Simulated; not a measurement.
# Compressing AuTe₂: a fit and a missing row

AuTe₂, P-3m1, a = 4.224 Å, c = 5.180 Å. The structure is a COD entry; whether it is the stable form wasn't checked. The program: PBE, PAW, 420 eV, Γ-centred 12×12×8 mesh on 3 atoms, Gaussian smearing 0.10 eV; no spin polarisation. Shape and atoms are relaxed at each volume; pressure is positive in compression.

| V (Å³/atom) | P (GPa) |
| --- | --- |
| 23.475 | ? |
| 24.275 | 8.12 |
| 25.075 | 4.88 |
| 25.876 | 2.20 |
| 26.676 | -0.01 |
| 27.476 | -1.82 |
| 28.276 | -3.30 |
| 29.343 | -4.79 |

Take V0 = 26.676 Å³/atom, count pressures from its P0 = -0.01 GPa, fit the third-order Birch–Murnaghan form to the other rows, and predict the missing pressure.

With the Eulerian strain f = ½[(V0/V)^(2/3) − 1] and y = (P − P0)/[3f(1 + 2f)^(5/2)], the form is the line y = B0 + 1.5 B0 (B0′ − 4) f. Rows (f, y): 0.03245, 71.4; 0.02106, 69.8; 0.01025, 68.3; -0.00975, 65.0; -0.01904, 63.5; -0.03078, 60.7. Means f = 0.0006983, y = 66.450; Σ(Δf)² = 0.003004, ΣΔfΔy = 0.4974; the slope is their ratio. y = 66.33 + 165.6 f GPa, so B0 = 66.3 GPa and B0′ = 4 + 2 × (165.6)/(3 × 66.33) = 5.66. At V = 23.475, f = 0.04448, y = 73.70 and P = 12.16 GPa. The run gave 12.02 GPa, so the fit is 0.14 GPa too high, a small miss on the scale of the series.

Spin–orbit coupling is left out, which can shift energies with elements as heavy as these.

Wall time of the runs with 3 atoms in the input, where recorded: PBE fixed-volume relaxation (7 runs), 60 to 79 s each; PBE cell relaxation, 72 s. They ran on one thread of Arm Neoverse V1. Launch command: `dft run input.yaml --threads 1 --pin off --max-ram 2560MiB --backend cpu --events-out ev --progress --plain --runs-dir out`. Each time covers all that its run computed. The hosts were shared with other jobs. The program was a development build.
